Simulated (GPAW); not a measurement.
Write an ASE script for GPAW 26.7.0 that does the following.

```
Task                : single point
Functional          : PBE
Potentials or basis : GPAW PAW data sets (gpaw-data 1.2.1)
Cutoff              : 800 eV
Basis               : pw
k mesh              : 7 × 7 × 7
Occupations         : fermi-dirac, width 0.05 eV
Spin                : collinear spin, ferromagnetic start
Starting moments    : [3.0, 0.0] μB
Maxiter             : 150
```

The structure of NdSb lies in POSCAR:

```
NdSb
1.0
    0.0000000000      3.1690000000      3.1690000000
    3.1690000000      0.0000000000      3.1690000000
    3.1690000000      3.1690000000      0.0000000000
Nd Sb
1 1
Direct
   -0.0104350000     -0.0013560000      0.0110870000
    0.5065700000      0.5080250000      0.4962980000
```

The cell isn't the ideal one: atoms moved at random, drawn with an rms of 0.05 Å.

These files were run (other wordings do the same):

run.py

```python
from ase.dft.bandgap import bandgap
from ase.io import read, write
from ase.units import GPa
from gpaw import GPAW, PW

atoms = read('POSCAR')
atoms.set_initial_magnetic_moments([3.0, 0.0])

calc = GPAW(mode=PW(800),
            xc='PBE',
            kpts={'size': (7, 7, 7), 'gamma': True},
            occupations={'name': 'fermi-dirac', 'width': 0.05},
            nbands=29,
            convergence={'density': 1e-05, 'energy': 1e-05},
            maxiter=150,
            txt='gpaw.txt')
atoms.calc = calc
energy = atoms.get_potential_energy()
forces = atoms.get_forces()
stress = atoms.get_stress()
calc.write('gs.gpw')
write('result.traj', atoms)
print(f'Energy: {energy:.6f} eV')
print('Forces (eV/A):')
print(forces.round(4))
print('Stress (GPa):', (stress / GPa).round(3))
print('Moments:', calc.get_magnetic_moments().round(3))
print('Fermi level:', round(calc.get_fermi_level(), 4), 'eV')
print(f'Gap: {bandgap(calc)[0]:.4f} eV, direct: {bandgap(calc, direct=True)[0]:.4f} eV')
```

Potentials or basis: GPAW PAW data sets (gpaw-data 1.2.1), pw.

Launch:

```sh
$ OMP_NUM_THREADS=1 python run.py
```

Results of the run:

- Pressure: 1.8 GPa
- Largest force: 0.376 eV/Å
- Band gap on the k mesh: none (metal or under the smearing width)
- Net moment: 3.10 μB per cell
- Site moments: Nd +3.10; Sb -0.09 μB

Caveat: one-centre terms of the f shell are cut off; the magnetic or orbital state may not be the lowest; spin-orbit coupling is left out, which moves the levels of the heavy elements; without U or exact exchange the f levels are misplaced, which can close gaps and shift moments and volumes.

Run time: 22 min on 1 thread of Arm Neoverse V1, on a shared host, peak memory 0.91 GiB.
